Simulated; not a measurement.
**Two states of FeAgO₂**

```yaml
crystal:
  lattice:
    - [3.07722, 0.00000, 0.00000]
    - [-3.07722, 5.32990, 0.00000]
    - [0.00000, 0.00000, 12.55089]
  atoms:
    - { symbol: Fe, position: [0.00000, 0.00000, 0.00000] }
    - { symbol: Fe, position: [0.00000, 0.50000, 0.00000] }
    - { symbol: Fe, position: [0.00000, 0.00000, 0.50000] }
    - { symbol: Fe, position: [0.00000, 0.50000, 0.50000] }
    - { symbol: O, position: [0.33330, 0.33335, 0.08330] }
    - { symbol: O, position: [0.33330, 0.83335, 0.08330] }
    - { symbol: O, position: [0.66660, 0.16665, 0.58330] }
    - { symbol: O, position: [0.66660, 0.66665, 0.58330] }
    - { symbol: O, position: [0.33330, 0.33335, 0.41670] }
    - { symbol: O, position: [0.33330, 0.83335, 0.41670] }
    - { symbol: O, position: [0.66670, 0.16670, 0.91670] }
    - { symbol: O, position: [0.66670, 0.66670, 0.91670] }
    - { symbol: Ag, position: [0.33330, 0.33335, 0.25000] }
    - { symbol: Ag, position: [0.33330, 0.83335, 0.25000] }
    - { symbol: Ag, position: [0.66660, 0.16665, 0.75000] }
    - { symbol: Ag, position: [0.66660, 0.66665, 0.75000] }
```

Level: PBE, with U_eff = 6.79 eV on Fe d, U_eff = 2.62 eV on O p (all-electron-ortho-atomic projectors); 420 eV; 8×4×2 Γ-centred mesh; cold occupations (width 0.0458 eV); the program, fixed geometry.

State A: Fe1 up, Fe2 up, Fe3 down, Fe4 down (collinear spin). State B: Fe1 up, Fe2 up, Fe3 up, Fe4 up (collinear spin).

Question: Compare the two self-consistent states.

Answer: They are level within 1 meV an atom.

| state | free energy (meV/atom) | largest moment in a small sphere (μB) | net moment (μB/cell) | gap on mesh (eV) | pressure (GPa) | largest force (eV/Å) |
| --- | --- | --- | --- | --- | --- | --- |
| A | 0.0 | 4.09 | 0.00 | 1.67 | 0.1 | 0.17 |
| B | 0.7 | 4.09 | 20.00 | 1.55 | 0.2 | 0.18 |

Origin: a database entry at a rescaled volume. Caveats: gaps of Fe, Co and Ni magnets come out low on these datasets.

Timing: of two timed runs behind this (inputs of 16 atoms), the shorter took 3.2 min of wall time and the longer 3.3 min, on 2 threads (processor not recorded). The program was a development build.
